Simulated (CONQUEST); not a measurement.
## Te2Pd (Merenskyite): equation of state with PBEsol

Crystal: Te2Pd (Merenskyite).

```xyz
6
Lattice="4.0365 0.0000 0.0000 0.0000 5.1262 0.0000 0.0000 0.0000 6.9914" Properties=species:S:1:pos:R:3 pbc="T T T"
Te    0.0000    3.8446    2.3305
Te    2.0183    3.8446    5.8262
Te    0.0000    1.2815    4.6609
Te    2.0183    1.2815    1.1652
Pd    0.0000    0.0000    0.0000
Pd    2.0183    0.0000    3.4957
```

* Program: CONQUEST 1.3
* Task: equation of state
* Functional: PBEsol
* Potentials or basis: PseudoDojo NC PBEsol, DZP, grid of 40 × 48 × 72 points
* k mesh: 7 × 5 × 4
* Occupations: fermi-dirac, width 0.05 eV
* Spin: no spin polarisation

```
Equilibrium volume                        : 25.39 Å³/atom
Bulk modulus at fixed shape and positions : 87 GPa
Pressure derivative of the bulk modulus   : 6.3 (rough: it moves with the points fitted)
```

Energy against volume, from the lowest point:
```tsv
volume (Å³/atom)	energy (meV/atom)
22.664	104.14
23.147	66.86
23.629	39.10
24.111	19.58
24.593	7.05
25.075	0.61
25.558	0.00
```

All runs of the series together: 15 min on 1 thread of AMD EPYC 7R43 64-Core Processor (Zen 3) (shared host).

Caveat: the DZP basis gives volumes some 2 % larger than converged bases do, and moduli off by several per cent; the cell was scaled at fixed shape and fractional positions, which overstates the stiffness of a crystal with free parameters, most of all of layers and chains; the basis of atomic orbitals isn't converged, which shifts pressures, moduli and gaps. Spin-orbit coupling is left out, which matters for the levels of Te.
